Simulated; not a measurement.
MnCuO2 (Crednerite):

```
Cu Mn O
1.0
     2.76500   -1.44200    0.00000
     2.76500    1.44200    0.00000
    -1.48671    0.00000    5.70755
Cu Mn O
1 1 2
Direct
  0.50000 0.50000 0.50000
  0.00000 0.00000 0.00000
  0.58400 0.58400 0.85700
  0.41600 0.41600 0.14300
```

Base run:

- Program: an electronic-structure code
- Functional: LDA
- Potentials or basis: all-electron LAPW, scalar-relativistic
- Cutoff: 474 eV (chosen from the basis error)
- Basis error allowed: 0.002 eV/atom
- k mesh: 10 × 10 × 5
- Occupations: fermi-dirac, width 0.05 eV
- Spin: collinear spin, ferromagnetic start
- Starting moments: [0.6, 4.0, 0.0, 0.0] μB

Its results: pressure 6.7 GPa; net moment 3.58 μB per cell; site moments Cu +0.03; Mn +3.00; O +0.08 μB; largest force 5.612 eV/Å.

Q: The run is repeated on the same cell with these changes: functional from LDA to r2SCAN. What comes out?

A: Pressure 18.7 GPa; net moment 3.98 μB per cell; site moments Cu +0.03; Mn +3.38; O +0.09 μB; largest force 6.889 eV/Å.

Caveats: the cell's inner coordinates are idealised or old, which leaves forces on the atoms; only a ferromagnetic start was run, and an antiferromagnetic order may lie lower in energy.

Wall-clock times with 4 atoms in the input: LDA band structure, 93 s; r2SCAN band structure, 1.8 min. They ran on 4 threads of Arm Neoverse V2. Each time covers all that its run computed. The hosts were shared with other jobs. The program was a development build.
